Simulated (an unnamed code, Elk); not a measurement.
**SnO2: the valence top measured from core levels**

```yaml
crystal:
  lattice:
    - [4.73735, 0.00000, 0.00000]
    - [0.00000, 4.73735, 0.00000]
    - [0.00000, 0.00000, 3.18640]
  atoms:
    - { symbol: Sn, position: [0.00000, 0.00000, 0.00000] }
    - { symbol: Sn, position: [0.50000, 0.50000, 0.50000] }
    - { symbol: O, position: [0.30562, 0.30562, 0.00000] }
    - { symbol: O, position: [0.19438, 0.80562, 0.50000] }
    - { symbol: O, position: [0.69438, 0.69438, 0.00000] }
    - { symbol: O, position: [0.80562, 0.19438, 0.50000] }
```

Atom numbers follow the list: Sn1, Sn2, O3, O4, O5, O6.

The cell comes from COD entry 2101853, which wasn't checked; take it as a given geometry.

The calculation used DFT, PBE, all-electron APW+lo, Dirac cores, scalar-relativistic bands in Elk 11.2.3 with local patches.

Settings: a Γ-centred 4×4×6 k mesh, Fermi–Dirac smearing of 0.0272 eV, R·Kmax = 7.5 on the mean sphere radius, lmax = 10, no spin polarisation; the unnamed code's LAPW agrees with Elk's plain run of this crystal within 0.15 eV in the gap (where the two part, Elk's levels and gaps are left out).

The cell is scaled evenly. Fractional coordinates are held (clamped ions).

Sphere radii are held at Sn 2.09, O 1.45 bohr; cores are solved by the Dirac equation on point nuclei.

Only quantities that a quadratic follows smoothly over the whole series are listed; rougher ones are left out.

```
ln(V/Vcell)  Sn 4s below the valence top (eV)  O 1s below the valence top (eV)
    -0.0619                           127.564                          504.164
    -0.0408                           127.642                          504.215
    -0.0202                           127.719                          504.264
    -0.0101                           127.757                          504.289
     0.0000                           127.792                          504.311
     0.0100                           127.829                          504.334
     0.0392                           127.934                          504.399
     0.0583                           128.001                          504.441
```

(1) Fit the series: how does the valence top move against each core level?

(2) One run, at ln(V/Vcell) = 0.0198, is withheld. Predict its row.

## Answers

(1) Least-squares fits y = p0 + p1 x + p2 x² to the rows give Sn 4s below the valence top (eV): p1 = 3.64, p2 = -1.1; O 1s below the valence top (eV): p1 = 2.3, p2 = -1.3. Were the core levels fixed on an absolute scale, p1 would be the deformation potential of the valence top; they shift too, and differently on each atom.

(2) The fits give 127.864, 504.356; the run gave 127.865, 504.357.

Wall time of the runs with 6 atoms in the input: unnamed code, 96 s on 2 threads of Arm Neoverse V2. The hosts were shared, and the unnamed code was a development build.
